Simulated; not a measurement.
# Ga2AsP (R3m): further runs, part 2 of 2

The steps go on from the part before.

## (10) Born charges and dielectric tensor, PBE

input.yaml

```yaml
crystal:
  lattice:
    - [1.965109438, 1.134556463, 6.4172648725]
    - [-1.965109438, 1.134556463, 6.4172648725]
    - [0.0, -2.269112926, 6.4172648725]
  atoms:
    - { symbol: As, position: [0.87506653, 0.87506653, 0.87506653] }
    - { symbol: Ga, position: [0.49750896, 0.49750896, 0.49750896] }
    - { symbol: Ga, position: [0.0024443, 0.0024443, 0.0024443] }
    - { symbol: P, position: [0.37498022, 0.37498022, 0.37498022] }
hamiltonian:
  xc: pbe
  pseudopotentials: { kind: paw }
kpoints:
  mp_grid: { grid: [8, 8, 8] }
scf:
  occupations: { method: fixed }
output:
  eigenvalues: true
dielectric:
  method: response
```

Potentials or basis: built-in PAW.

The run is started by

```sh
$ dft run input.yaml --threads 2 --pin off --max-ram 5632MiB --backend cpu --events-out ev --progress --plain --runs-dir out
```

Standard output:

```text
Warning: RAYON_NUM_THREADS=2 ignored (pool sized by the plan → 2); use --threads N
Engine: dft, aarch64-unknown-linux-gnu
Pseudopotentials: kind: paw
Pseudopotential: As, paw, valence charge 15, recommended cutoff 420 eV (normal), As.paw
Pseudopotential: Ga, paw, valence charge 13, recommended cutoff 420 eV (normal), Ga.paw
Pseudopotential: P, paw, valence charge 5, recommended cutoff 420 eV (normal), P.paw
Functional definition: PBE
  parameter kappa = 0.804
  parameter beta = 0.06672455060314922
  exchange = pbe_x(kappa = kappa, mu = beta*pi^2/3)
  correlation = pbe_c(beta = beta)
Crystal: 4 atoms, lattice volume = 85.845 Å³
Basis set: ecut = 420 eV, 1701 PW (Γ), exchange–correlation on 96×96×96 points (8 copies of the dense FFT grid, shifted against one another)
Bands: 28, of which v1, the nominal top of the filled ones, is band 23 counted from 1 (22 counted from 0)
Symmetry: 6 space group operations
k-points: 150 of 512 (irreducible under 2 space group operations, time reversal used)
Non-local potential: As, projectors of the file, l = 0: 2, l = 1: 2, l = 2: 3, l = 3: 1
Non-local potential: Ga, projectors of the file, l = 0: 2, l = 1: 2, l = 2: 3, l = 3: 1
Non-local potential: P, projectors of the file, l = 0: 2, l = 1: 2, l = 2: 2
PAW form: soft (Blöchl's): semilocal exchange-correlation on the pseudo side does not see the compensation charge
PAW one-centre angular grid: As, 590 points (default); XC on 64 Gauss nodes
PAW one-centre angular grid: Ga, 590 points (default); XC on 64 Gauss nodes
PAW one-centre angular grid: P, 110 points (default); XC on 64 Gauss nodes
Initial density: superposition of atomic densities (neutral atoms: chi_scale 0, normalization atom), corrected by the library's trained network
Initial wavefunctions: pseudopotential atomic-orbital guess
Functional: x = pbe(κ = 0.804, μ = 0.2195149727645171), c = pbe(β = 0.06672455060314922)
SCF iter   1: F=—  HF=-13179.351753 eV  |F-HF|=—  |Δ(HF+E_count)|=         —  Δρ=1.63e-3  dr2=4.19e-3  ethr=1.77e-3  ⟨swp⟩=5.0  Hψ=15524  notcnv=0  defer=404
preconditioner: auto → Resta (q_TF=auto, 2.459 Å⁻¹)  ε∞=3.8  [insulator: Δε(μ)=1.000 eV  Ē_g=14.271 eV  n_scr=22 (ndim 8)  ℏωp=24.0 eV  f_vac=0.044  ε∞_Penn≈3.8]
SCF iter   2: F=—  HF=-13179.348794 eV  |F-HF|=—  |Δ(HF+E_count)|=   2.96e-3  Δρ=1.02e-3  dr2=1.05e-3  ethr=9.11e-6  ⟨swp⟩=3.0  Hψ=8620  notcnv=0  defer=450
SCF iter   3: F=—  HF=-13179.348667 eV  |F-HF|=—  |Δ(HF+E_count)|=   1.26e-4  Δρ=4.41e-4  dr2=2.97e-4  ethr=2.29e-6  ⟨swp⟩=2.0  Hψ=7064  notcnv=0  defer=444
SCF iter   4: F=—  HF=-13179.348714 eV  |F-HF|=—  |Δ(HF+E_count)|=   4.72e-5  Δρ=1.79e-4  dr2=3.75e-5  ethr=6.45e-7  ⟨swp⟩=2.0  Hψ=5451  notcnv=0  defer=437
SCF iter   5: F=—  HF=-13179.348746 eV  |F-HF|=—  |Δ(HF+E_count)|=   3.13e-5  Δρ=4.45e-5  dr2=2.31e-6  ethr=8.15e-8  ⟨swp⟩=2.0  Hψ=6750  notcnv=0  defer=419
SCF iter   6: F=—  HF=-13179.348757 eV  |F-HF|=—  |Δ(HF+E_count)|=   1.13e-5  Δρ=1.34e-5  dr2=2.13e-7  ethr=5.03e-9  ⟨swp⟩=2.2  Hψ=7667  notcnv=0  defer=407
SCF iter   7: F=—  HF=-13179.348757 eV  |F-HF|=—  |Δ(HF+E_count)|=   7.89e-9  Δρ=5.70e-6  dr2=2.44e-8  ethr=4.64e-10  ⟨swp⟩=2.9  Hψ=7777  notcnv=0  defer=407
SCF iter   8: F=—  HF=-13179.348757 eV  |F-HF|=—  |Δ(HF+E_count)|=   4.61e-8  Δρ=2.11e-6  dr2=2.69e-9  ethr=5.30e-11  ⟨swp⟩=2.3  Hψ=7565  notcnv=0  defer=407
SCF iter   9: F=—  HF=-13179.348757 eV  |F-HF|=—  |Δ(HF+E_count)|=   3.07e-9  Δρ=7.31e-7  dr2=4.02e-10  ethr=5.85e-12  ⟨swp⟩=2.1  Hψ=7513  notcnv=0  defer=407
SCF iter  10: F=-13179.348757 eV  HF=-13179.348757 eV  |F-HF|=1.04e-10  |Δ(HF+E_count)|=  9.84e-10  Δρ=2.19e-7  dr2=5.89e-11  ethr=1.00e-12  ⟨swp⟩=9.3  Hψ=19488  notcnv=0
SCF 1 converged in 10 iterations: F = -13179.348757 eV  dr2 = 5.89e-11
NSCF: frozen V_eff on 5 k-points
DFPT response loops at Γ: preconditioner auto → Resta (q_TF=auto, 2.459 Å⁻¹)  ε∞=7.8 (no band partly filled); β = 1.00, the filter's whole step (`scf.mixing.beta` (0.50) is not read by the response loops at its default; to damp them type it under 1.00, their step now; it binds the ground state too); Broyden in place of MSR1
── the response to a field inside a basis, on 10×10×10 k-points: an SCF that follows is theirs, and a resumed run solves both again ──
Bands: 24, of which v1, the nominal top of the filled ones, is band 23 counted from 1 (22 counted from 0)
k-points: 110
Initial density: handed on by an earlier stage of this run
Initial wavefunctions: pseudopotential atomic-orbital guess (no wavefunctions were taken with the density)
Eigensolver: Dense (110 Hₖ)
SCF iter   1: F=—  HF=-13179.338086 eV  |F-HF|=—  |Δ(HF+E_count)|=         —  Δρ=1.99e-4  dr2=2.09e-5  ethr=1.00e-1
preconditioner: auto → Resta (q_TF=auto, 2.459 Å⁻¹)  ε∞=4.5  [insulator: Δε(μ)=1.017 eV  Ē_g=12.805 eV  n_scr=22 (ndim 8)  ℏωp=24.0 eV  f_vac=0.036  ε∞_Penn≈4.5]
SCF iter   2: F=—  HF=-13179.338088 eV  |F-HF|=—  |Δ(HF+E_count)|=   2.04e-6  Δρ=1.60e-4  dr2=1.24e-5  ethr=4.55e-8
SCF iter   3: F=—  HF=-13179.338089 eV  |F-HF|=—  |Δ(HF+E_count)|=   1.52e-6  Δρ=2.50e-5  dr2=4.66e-7  ethr=2.71e-8
SCF iter   4: F=-13179.338088 eV  HF=-13179.338088 eV  |F-HF|=9.47e-8  |Δ(HF+E_count)|=   1.20e-6  Δρ=9.75e-6  dr2=8.42e-8  ethr=1.01e-9
SCF 1 converged in 4 iterations: F = -13179.338088 eV  dr2 = 8.42e-8
DFPT response loops at Γ: preconditioner auto → Resta (q_TF=auto, 2.459 Å⁻¹)  ε∞=7.7 (no band partly filled); β = 1.00, the filter's whole step (`scf.mixing.beta` (0.50) is not read by the response loops at its default; to damp them type it under 1.00, their step now; it binds the ground state too); Broyden in place of MSR1
SCF converged after 10 iterations
Free energy (F): -13179.348757 eV
Harris-Foulkes:  -13179.348757 eV  (|F-HF|=1.04e-10)
Internal energy: -13179.348757 eV  (E = F + TS)
E sigma→0 (E₀):  -13179.348757 eV
Fermi energy:    7.721257 eV
--- Per-component energies (eV) ---
  E_band       = -373.539836
  E_kinetic    = 405.523114
  E_local      = -6386.679558  (includes V_loc(G=0)·N_el)
  E_nonlocal   = 212.986553
  E_hartree    = 3124.821677
  E_xc         = -279.151891
  E_vxc        = -256.404568  (∫ρ·V_xc dr)
  E_paw        = -6382.674704  (= ΣΔE_a)
  E_vpaw       = -598.608682  (= ΣTr[D̂ρ^β])
  E_aug_tail   = -0.000229  (compensation charges beyond the density's cutoff)
  E_ewald      = -3874.173718
  E_smearing   = -0.000000  (= −TS)
  E_closure    = -0.000000  (closes the sum)
  Σ components = -13179.348757   (vs F -13179.348757, Δ=0.00e0)
--- Band table (eV; the first three rows and the last of 150) ---
  k-point 0: bands = ["-27.2890", "-27.2856", "-27.2856", "-27.2755", "-27.2755", "-7.1487", "-7.0856", "-7.0856", "-7.0147", "-7.0147", "-6.9874", "-6.9386", "-6.9386", "-6.8642", "-6.8642", "-4.9651", "-3.0385", "1.0106", "6.4231", "6.4231", "7.6145", "7.7213", "7.7213", "8.7175", "8.9833", "11.3920", "11.3920", "11.4834"]
  k-point 1: bands = ["-27.2888", "-27.2856", "-27.2855", "-27.2756", "-27.2754", "-7.1489", "-7.0917", "-7.0809", "-7.0170", "-7.0135", "-6.9872", "-6.9424", "-6.9343", "-6.8670", "-6.8641", "-4.7886", "-2.9218", "1.1174", "5.3125", "6.1537", "6.2150", "7.3015", "7.3166", "9.7430", "10.0460", "11.2101", "11.9460", "11.9620"]
  k-point 2: bands = ["-27.2885", "-27.2858", "-27.2852", "-27.2756", "-27.2750", "-7.1538", "-7.1026", "-7.0703", "-7.0219", "-7.0096", "-6.9941", "-6.9415", "-6.9246", "-6.8733", "-6.8631", "-4.2849", "-2.6250", "1.2945", "3.9042", "4.2687", "5.8057", "6.4910", "6.5971", "10.0638", "10.4967", "11.2910", "12.9529", "13.0771"]
  k-point 149: bands = ["-27.2890", "-27.2856", "-27.2856", "-27.2755", "-27.2755", "-7.1406", "-7.0842", "-7.0842", "-7.0125", "-7.0125", "-7.0017", "-6.9418", "-6.9418", "-6.8648", "-6.8648", "-4.3629", "-4.0815", "3.4874", "3.7768", "6.6597", "6.6597", "7.2712", "7.2712", "9.1890", "9.6557", "12.0577", "12.0577", "12.5482"]
--- Dielectric response (ions clamped): 3 representative field directions + reference, inside a basis on a mesh of 1000 k-points (Σ response iterations 15) ---
  ε∞ (high-frequency dielectric tensor):
       11.815972     0.000000     0.000000
        0.000000    11.815972    -0.000000
        0.000000    -0.000000    11.713369
  Born effective charges Z* (e; rows j = field, columns β = displacement):
    site 0:
        -1.98256   -0.00000    0.00000
        -0.00000   -1.98256   -0.00000
         0.00000   -0.00000   -1.99009
    site 1:
         2.08765    0.00000   -0.00000
         0.00000    2.08765   -0.00000
         0.00000   -0.00000    1.98796
    site 2:
         2.18954    0.00000   -0.00000
         0.00000    2.18954   -0.00000
        -0.00000   -0.00000    2.29415
    site 3:
        -2.29463   -0.00000    0.00000
        -0.00000   -2.29463    0.00000
        -0.00000    0.00000   -2.29202
  Z* charge neutrality: 4.649e-3 e pre-enforcement
  solved inside a basis spanned on kpoints, on 10×10×10 k-points transformed towards the longest dipole: ε∞ is read to err by 5.6e-2, Z* by 2.3e-2 e (field_mesh: kpoints solves on kpoints); Z* is corrected for what the basis lacks
```

Run time: 4 min. Hardware: 2 threads of Arm Neoverse V1, shared host; peak memory 1.7 GiB.

Results:

| Property | Result |
| --- | --- |
| Free energy | -13179.3488 eV |
| Band gap on the k mesh | 1.00 eV, direct |
| Electronic dielectric tensor (diagonal) | 11.82, 11.82, 11.71 |
| Born charges (mean of the diagonal) | As -1.99; Ga +2.05, +2.22; P -2.29 e |

Electronic dielectric tensor:
```
11.82  0.00  0.00
 0.00 11.82  0.00
 0.00  0.00 11.71
```

Born effective charge tensors (e):
atom 1, As
```
-1.98  0.00  0.00
 0.00 -1.98  0.00
 0.00  0.00 -1.99
```
atom 2, Ga
```
2.09 0.00 0.00
0.00 2.09 0.00
0.00 0.00 1.99
```
atom 3, Ga
```
2.19 0.00 0.00
0.00 2.19 0.00
0.00 0.00 2.29
```
atom 4, P
```
-2.29  0.00  0.00
 0.00 -2.29  0.00
 0.00  0.00 -2.29
```

A k mesh can miss the band edges. A hybrid or GW would open this gap; PBE tends to underestimate it.
